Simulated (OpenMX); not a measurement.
# AgPd (R-3m) in OpenMX: reference runs

Aim: a first look at AgPd with PBE, on the cell as given.

Everything below comes from runs of OpenMX 3.8.5. Logs are shortened: lines on timing, memory, paths and dates and some standing lists are left out, and cuts for length are marked.

### Step 1. Starting point

The structure is trigonal, space group R-3m (No. 166). Conventional cell: a = 2.824 Å, b = 2.824 Å, c = 13.903 Å, α = 90.00°, β = 90.00°, γ = 120.00°. Ag (site symmetry -3m) has 6 Ag at 2.82 Å and 6 Pd at 2.83 Å as nearest neighbours. Pd (site symmetry -3m) is surrounded by 6 Pd at 2.82 Å and 6 Ag at 2.83 Å.

The cell comes from a database or a generator and needn't be the stable form of this composition.

### Step 2. Single point, PBE

The input, AgPd.dat:

```
System.CurrrentDirectory             ./
System.Name                          AgPd
DATA.PATH                            ./DFT_DATA13
level.of.stdout                      1
level.of.fileout                     0
Species.Number                       2
<Definition.of.Atomic.Species
  Ag  Ag7.0-s3p2d2           Ag_PBE13
  Pd  Pd7.0-s3p2d2           Pd_PBE13
Definition.of.Atomic.Species>

Atoms.Number                         2
Atoms.SpeciesAndCoordinates.Unit     FRAC
<Atoms.SpeciesAndCoordinates
    1  Ag    0.0000000000    0.0000000000    0.0000000000   8.500  8.500
    2  Pd    0.5000000000    0.5000000000    0.5000000000   8.000  8.000
Atoms.SpeciesAndCoordinates>

Atoms.UnitVectors.Unit               Ang
<Atoms.UnitVectors
     1.4119428162    0.8151855650    4.6343553347
    -1.4119428162    0.8151855650    4.6343553347
     0.0000000000   -1.6303711300    4.6343553347
Atoms.UnitVectors>

scf.XcType                           GGA-PBE
scf.SpinPolarization                 off
scf.ElectronicTemperature            580.226
scf.energycutoff                     400.0
scf.maxIter                          100
scf.EigenvalueSolver                 band
scf.Kgrid                            11 11 11
scf.Mixing.Type                      rmm-diisk
scf.Init.Mixing.Weight               0.05
scf.Min.Mixing.Weight                0.001
scf.Max.Mixing.Weight                0.3
scf.Mixing.History                   25
scf.Mixing.StartPulay                8
scf.criterion                        1.0e-8
scf.stress.tensor                    on
MD.Type                              nomd
```

Potentials or basis: OpenMX 2013 PBE set, Ag7.0-s3p2d2, Pd7.0-s3p2d2, grid cutoff 400 Ry.

Run with:

```bash
openmx AgPd.dat -nt 1 > AgPd.std
```

AgPd.out:

```text
Required cutoff energy (Ryd) for 3D-grids = 400.0000
      Used cutoff energy (Ryd) for 3D-grids = 373.5050, 373.5050, 373.5050
  Num. of grids of a-, b-, and c-axes = 28, 28, 28

  Num.Grid1.    28
  Num.Grid2.    28
  Num.Grid3.    28

  Cell_Volume =    215.978577471887 (Bohr^3)
  GridVol     =      0.009838674265 (Bohr^3)
  Cell vectors (bohr) of the grid cell (gtv)
    gtv_a =  0.095292322649,  0.055017048132,  0.312773632725
    gtv_b = -0.095292322649,  0.055017048132,  0.312773632725
    gtv_c =  0.000000000000, -0.110034096264,  0.312773632725
    |gtv_a| =  0.331564243652
    |gtv_b| =  0.331564243652
    |gtv_c| =  0.331564243652

***********************************************************

***********************************************************
                  SCF history at MD= 1
***********************************************************

   SCF=   1  NormRD=  1.000000000000  Uele= -30.686866612083
   SCF=   2  NormRD=  0.544170011985  Uele= -30.788193203976
   SCF=   3  NormRD=  0.451102019377  Uele= -30.910319618069
   SCF=   4  NormRD=  0.266013908383  Uele= -31.244661340827
   SCF=   5  NormRD=  0.128643470253  Uele= -31.475730414501
   SCF=   6  NormRD=  0.090438669241  Uele= -31.547223575797
   SCF=   7  NormRD=  0.059450400427  Uele= -31.577706195701
   SCF=   8  NormRD=  0.042205908241  Uele= -31.589297914517
   SCF=   9  NormRD=  0.034723270827  Uele= -31.608325378700
   SCF=  10  NormRD=  0.005276992618  Uele= -31.605457063605
   SCF=  11  NormRD=  0.001911795302  Uele= -31.609306614558
   SCF=  12  NormRD=  0.000108888882  Uele= -31.607899144399
   SCF=  13  NormRD=  0.000028093656  Uele= -31.607916184569
   SCF=  14  NormRD=  0.000001723393  Uele= -31.607909766330
   SCF=  15  NormRD=  0.000000080642  Uele= -31.607909495883
   SCF=  16  NormRD=  0.000000007439  Uele= -31.607909482128
   SCF=  17  NormRD=  0.000000000648  Uele= -31.607909480849

***********************************************************
        Total energy (Hartree) at MD = 1
***********************************************************

  Uele.        -31.607909480849

  Ukin.         92.574853412340
  UH0.       -2733.648925128273
  UH1.           0.008561052189
  Una.         -71.676460149854
  Unl.         -20.497674974482
  Uxc0.        -15.587781358065
  Uxc1.        -15.587781358065
  Ucore.      2551.593494914131
  Uhub.          0.000000000000
  Ucs.           0.000000000000
  Uzs.           0.000000000000
  Uzo.           0.000000000000
  Uef.           0.000000000000
  UvdW           0.000000000000
  Utot.       -212.821713590078

  Note:
[... 19 lines left out ...]
  (see also PRB 72, 045121(2005) for the energy contributions)

  Chemical potential (Hartree)      -0.188970511224

***********************************************************
           Eigenvalues (Hartree) of SCF KS-eq.
***********************************************************

   Chemical Potential (Hatree) =  -0.18897051122395
   Number of States            =  33.00000000000002
   Eigenvalues
              Up-spin           Down-spin

   kloop=0
   k1=  -0.45454 k2=  -0.45455 k3=  -0.45454

    1   -2.20794951390576  -2.20794951390576
    2   -2.20429131938313  -2.20429131938313
    3   -2.20429129998499  -2.20429129998499
    4   -2.00045274175876  -2.00045274175876
    5   -1.99894119215506  -1.99894119215506
    6   -1.99894110528911  -1.99894110528911
[... 16 lines left out ...]
   23    0.76594801137712   0.76594801137712
   24    0.79575777771954   0.79575777771954
   [... 14 higher levels ...]

   kloop=1
   k1=  -0.45454 k2=  -0.45455 k3=  -0.36363

    1   -2.20792371797919  -2.20792371797919
    2   -2.20477134632018  -2.20477134632018
    3   -2.20441088503073  -2.20441088503073
    4   -2.00039822954206  -2.00039822954206
    5   -1.99964340948842  -1.99964340948842
    6   -1.99911670107493  -1.99911670107493
[... 16 lines left out ...]
   23    0.64168241952558   0.64168241952558
   24    0.75891612923550   0.75891612923550
   [... 14 higher levels ...]

   [... 663 further k-points ...]

   kloop=665
   k1=   0.00000 k2=  -0.00000 k3=   0.00000

    1   -2.20782217172060  -2.20782217172060
    2   -2.20412292763939  -2.20412292763939
    3   -2.20412290840676  -2.20412290840676
    4   -2.00016478856803  -2.00016478856803
    5   -1.99878479101670  -1.99878479101670
    6   -1.99878470428407  -1.99878470428407
[... 16 lines left out ...]
   23    0.87449477879972   0.87449477879972
   24    0.88017820161906   0.88017820161906
   [... 14 higher levels ...]

***********************************************************
                   Mulliken populations
***********************************************************

  Total spin moment (muB)   0.000000000

                    Up spin      Down spin     Sum           Diff
      1   Ag      8.460827071  8.460827071  16.921654142   0.000000000
      2   Pd      8.039172929  8.039172929  16.078345858   0.000000000

 Sum of MulP: up   =    16.50000 down          =    16.50000
              total=    33.00000 ideal(neutral)=    33.00000

  Decomposed Mulliken populations

    1   Ag          Up spin      Down spin     Sum           Diff
            multiple
  s           0    0.359544535  0.359544535   0.719089070   0.000000000
   sum over m      0.359544535  0.359544535   0.719089070   0.000000000
  s           1   -0.000628731 -0.000628731  -0.001257463   0.000000000
   sum over m     -0.000628731 -0.000628731  -0.001257463   0.000000000
  s           2    0.001301473  0.001301473   0.002602947   0.000000000
   sum over m      0.001301473  0.001301473   0.002602947   0.000000000
   sum over m+mul  0.360217277  0.360217277   0.720434555   0.000000000
  px          0    0.999183942  0.999183942   1.998367883   0.000000000
  py          0    0.999183945  0.999183945   1.998367889   0.000000000
  pz          0    0.998645175  0.998645175   1.997290351   0.000000000
   sum over m      2.997013061  2.997013061   5.994026123   0.000000000
  px          1    0.075048867  0.075048867   0.150097735   0.000000000
  py          1    0.075048859  0.075048859   0.150097718   0.000000000
  pz          1    0.084370327  0.084370327   0.168740653   0.000000000
   sum over m      0.234468053  0.234468053   0.468936106   0.000000000
   sum over m+mul  3.231481114  3.231481114   6.462962228   0.000000000
  d3z^2-r^2   0    0.961653445  0.961653445   1.923306889   0.000000000
  dx^2-y^2    0    0.968127476  0.968127476   1.936254951   0.000000000
  dxy         0    0.968127502  0.968127502   1.936255004   0.000000000
  dxz         0    0.965657090  0.965657090   1.931314179   0.000000000
  dyz         0    0.965657125  0.965657125   1.931314251   0.000000000
   sum over m      4.829222638  4.829222638   9.658445275   0.000000000
  d3z^2-r^2   1    0.005463076  0.005463076   0.010926151   0.000000000
  dx^2-y^2    1    0.009031893  0.009031893   0.018063785   0.000000000
  dxy         1    0.009031880  0.009031880   0.018063760   0.000000000
  dxz         1    0.008189582  0.008189582   0.016379164   0.000000000
  dyz         1    0.008189612  0.008189612   0.016379224   0.000000000
   sum over m      0.039906042  0.039906042   0.079812084   0.000000000
   sum over m+mul  4.869128680  4.869128680   9.738257359   0.000000000

    2   Pd          Up spin      Down spin     Sum           Diff
            multiple
  s           0    0.310121936  0.310121936   0.620243872   0.000000000
   sum over m      0.310121936  0.310121936   0.620243872   0.000000000
  s           1   -0.019810552 -0.019810552  -0.039621104   0.000000000
   sum over m     -0.019810552 -0.019810552  -0.039621104   0.000000000
  s           2    0.003928674  0.003928674   0.007857348   0.000000000
   sum over m      0.003928674  0.003928674   0.007857348   0.000000000
   sum over m+mul  0.294240058  0.294240058   0.588480116   0.000000000
  px          0    0.997210957  0.997210957   1.994421915   0.000000000
  py          0    0.997210959  0.997210959   1.994421919   0.000000000
  pz          0    0.997663703  0.997663703   1.995327407   0.000000000
   sum over m      2.992085620  2.992085620   5.984171240   0.000000000
  px          1    0.080131261  0.080131261   0.160262521   0.000000000
  py          1    0.080131261  0.080131261   0.160262522   0.000000000
  pz          1    0.065262632  0.065262632   0.130525263   0.000000000
   sum over m      0.225525153  0.225525153   0.451050306   0.000000000
   sum over m+mul  3.217610773  3.217610773   6.435221546   0.000000000
  d3z^2-r^2   0    0.916278566  0.916278566   1.832557132   0.000000000
  dx^2-y^2    0    0.897185372  0.897185372   1.794370745   0.000000000
  dxy         0    0.897185670  0.897185670   1.794371340   0.000000000
  dxz         0    0.937198527  0.937198527   1.874397055   0.000000000
  dyz         0    0.937198761  0.937198761   1.874397522   0.000000000
   sum over m      4.585046896  4.585046896   9.170093793   0.000000000
  d3z^2-r^2   1   -0.012749185 -0.012749185  -0.025498370   0.000000000
  dx^2-y^2    1   -0.014382353 -0.014382353  -0.028764706   0.000000000
  dxy         1   -0.014382335 -0.014382335  -0.028764670   0.000000000
  dxz         1   -0.008105485 -0.008105485  -0.016210971   0.000000000
  dyz         1   -0.008105441 -0.008105441  -0.016210881   0.000000000
   sum over m     -0.057724799 -0.057724799  -0.115449598   0.000000000
   sum over m+mul  4.527322097  4.527322097   9.054644195   0.000000000

***********************************************************
       xyz-coordinates (Ang) and forces (Hartree/Bohr)
***********************************************************

<coordinates.forces
  2
    1    Ag     0.00000   0.00000   0.00000  -0.000000000008 -0.000000000000  0.000000000000
    2    Pd     0.00000   0.00000   6.95153   0.000000000009 -0.000000000000 -0.000000000000
coordinates.forces>

***********************************************************
       Fractional coordinates of the final structure
***********************************************************

     1     Ag     0.00000000000000   0.00000000000000   0.00000000000000
     2     Pd     0.50000000000000   0.50000000000000   0.50000000000000
```

It took 3.8 min on 1 thread of Intel Xeon Platinum 8488C (Sapphire Rapids), shared host; peak memory 0.47 GiB.

Results:

| Quantity | Value |
| --- | --- |
| Free energy | -5791.1811 eV |
| Pressure | 10.7 GPa |
| Band gap on the k mesh | none (metal or under the smearing width) |
| Mulliken charges | Ag +0.08; Pd -0.08 e |

Levels at points of the mesh, in eV from the Fermi level:
```
           k point  band 13  band 14  band 15  band 16  band 17  band 18  band 19  band 20  band 21  band 22
(0.00, 0.00, 0.00)    -3.18    -1.86    -1.86    -0.48    -0.48     0.64     5.69    15.15    23.80    23.80
```

Caveat: Mulliken charges move with the basis; the basis of atomic orbitals isn't converged, which shifts pressures, moduli and gaps.
